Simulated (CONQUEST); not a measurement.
**Te2Pt (Moncheite) under changes of volume**

One of the cells (24.143 Å³/atom); the others are scaled copies at fixed shape and fractional positions:

```
Pt Te
1.0
     4.01000    0.00000    0.00000
     0.00000    5.20100    0.00000
     0.00000    0.00000    6.94552
Pt Te
2 4
Direct
  0.00000 0.00000 0.00000
  0.50000 0.00000 0.50000
  0.00000 0.75000 0.33333
  0.50000 0.75000 0.83333
  0.00000 0.25000 0.66667
  0.50000 0.25000 0.16667
```

| Quantity | Value |
| --- | --- |
| Program | CONQUEST 1.3 |
| Functional | PBE |
| Potentials or basis | PseudoDojo NC PBE, DZ, grid of 40 × 60 × 72 points |
| k mesh | 7 × 5 × 4 |
| Occupations | fermi-dirac, width 0.05 eV |
| Spin | no spin polarisation |

| volume (Å³/atom) | energy over the lowest point (meV/atom) | pressure (GPa) | largest force (eV/Å) |
| --- | --- | --- | --- |
| 22.694 | 261.58 | 24.8 | 3.273 |
| 23.177 | ? | ? | ? |
| 23.660 | 135.36 | 17.1 | 2.533 |
| 24.143 | 88.80 | 13.9 | 2.211 |
| 24.626 | 51.38 | 11.1 | 1.915 |
| 25.108 | 21.86 | 8.5 | 1.642 |
| 25.591 | 0.00 | 6.1 | 1.391 |

Question: What does the run at 23.177 Å³/atom give?

Answer: Energy over the lowest point 192.72 meV/atom; pressure 21.1 GPa; largest force 2.888 eV/Å.

Worked out: A Birch-Murnaghan fit of order 3 (a polynomial in V^(-2/3)) to the other rows has no minimum within the range. It gives 192.59 meV/atom at 23.177 Å³/atom, against the run's 192.72, and -dE/dV = 20.8 GPa, against 21.1.

Energies are extrapolated to zero smearing.

Caveats: the atomic basis is small; the basis of atomic orbitals isn't converged, which shifts pressures, moduli and gaps; forces of over 1 eV/Å show positions far from the minimum, so gaps and moduli don't describe the material at rest.

Cost: 7 timed runs behind this (PBE equation of state) needed 73 to 87 s of wall time each (median 79 s), on one thread of Intel Xeon Platinum 8259CL (Skylake/Cascade Lake). Launch command: `OMP_NUM_THREADS=1 Conquest`. The hosts were shared, so the times are rough.
